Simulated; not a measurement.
**SrO$_{2}$: computed DOS**

```xyz
3
Lattice="-1.7750 1.7750 3.2750 1.7750 -1.7750 3.2750 1.7750 1.7750 -3.2750" Properties=species:S:1:pos:R:3 pbc="T T T"
Sr    0.0000    0.0000    0.0000
O     0.0000    0.0000    2.6004
O     0.0000    0.0000    3.9496
```

The conventional cell has a = 3.550 Å, b = 3.550 Å, c = 6.550 Å, α = 90.00°, β = 90.00°, γ = 90.00°. Around Sr (atom 1) lie 10 O at 2.60 Å. Around O (atom 2) lie 1 O at 1.35 Å.

The geometry is COD entry 1010114, unchecked; take it as a test cell. It is an old determination, and later ones may differ.

The calculation used an electronic-structure code, DFT, PBE, all-electron LAPW, scalar-relativistic.

Numerical set-up: a Γ-centred 8×8×9 k mesh, Fermi–Dirac smearing of 0.01 eV, basis error target 0.5 meV/atom, no spin polarisation; this mesh doesn't keep the crystal's whole symmetry, which leaves small spurious terms.

Task: Which of the resolved shells contributes most in the top eV of the valence band?

Result: O 2p, with 96 % of all states there; Sr 4p follows with 0 %.

Task: Tabulate the density of states.

Result: States per eV and cell, averaged over 0.6 eV, from -5.8 to 3.6 eV, with energies (bin centres) from the valence-band top; empty bins are left out. The partial columns, the largest 2 alone, are projections on Löwdin-orthogonalised atomic shells (those that the program's projection atoms carry: the occupied ones and, for some elements, an empty d or f shell; other empty shells have no column), summed over atoms of an element. Weights on diffuse s and p shells depend on that basis and aren't pure angular character.
| E (eV) | total | O 2p | Sr 4p |
| --- | --- | --- | --- |
| -5.6 | 3.70 | 3.48 | 0.11 |
| -5.0 | 1.32 | 1.25 | 0.05 |
| -2.6 | 0.06 | 0.05 | 0.00 |
| -2.0 | 0.52 | 0.46 | 0.00 |
| -1.4 | 1.28 | 1.16 | 0.00 |
| -0.8 | 2.48 | 2.34 | 0.01 |
| -0.2 | 2.32 | 2.25 | 0.00 |
| 2.2 | 0.01 | 0.00 | 0.00 |
| 2.8 | 0.12 | 0.00 | 0.00 |
| 3.4 | 0.26 | 0.00 | 0.00 |

The run behind this (3 atoms in its input) needed 1.7 min of wall time on one thread (processor not recorded). The program was a development build.
